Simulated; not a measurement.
All numbers below come from DFT PBE, scalar-relativistic, plane waves, PAW. All cells share a 420 eV cutoff and Γ-centred k meshes spaced at most about 0.3 Å⁻¹ (2π included). No spin polarisation.

All energies are static (0 K, no zero-point motion).

Two forms of GeSe were relaxed alike.

A.

```
CELL_PARAMETERS angstrom
11.19575 0.00000 0.00000
0.00000 3.87949 0.00000
0.00000 0.00000 4.53407
ATOMIC_POSITIONS crystal
Ge 0.12668 0.25000 0.12071
Ge 0.87332 0.75000 0.87929
Ge 0.37332 0.75000 0.62071
Ge 0.62668 0.25000 0.37929
Se 0.85256 0.25000 0.49930
Se 0.14744 0.75000 0.50070
Se 0.64744 0.75000 0.99930
Se 0.35256 0.25000 0.00070
```

B.

```
CELL_PARAMETERS angstrom
2.01999 -5.95386 0.00000
2.01999 5.95386 0.00000
0.00000 0.00000 4.07085
ATOMIC_POSITIONS crystal
Ge 0.85132 0.14868 0.75000
Ge 0.14868 0.85132 0.25000
Se 0.63961 0.36039 0.75000
Se 0.36039 0.63961 0.25000
```

Task: Which would you expect to be lower, and how large is the difference?

Result: A is lower, by 28 meV/atom. A has the GeS type, space group Pnma (No. 62), 24.6 Å³/atom and a gap of 0.88 eV on its mesh; B has space group Cmcm (No. 63), 24.5 Å³/atom and a gap of 0.65 eV. Counting Se atoms around Ge (those within 1.25 times the shortest such distance or 1.15 times the sum of covalent radii; a plus sign parts nearer from farther groups), A has Ge 3 and B has Ge 1+4. Origin: A, reached from a cell as deposited in COD, among other starts; B, invented.

No dispersion correction is applied, so the spacing and binding between layers, chains or molecules are poorly described (Pnma, Cmcm), and this can change margins and order among such cells. Kohn–Sham gaps at this level usually fall short of measured ones. Cells relaxed within their symmetry can be saddle points.
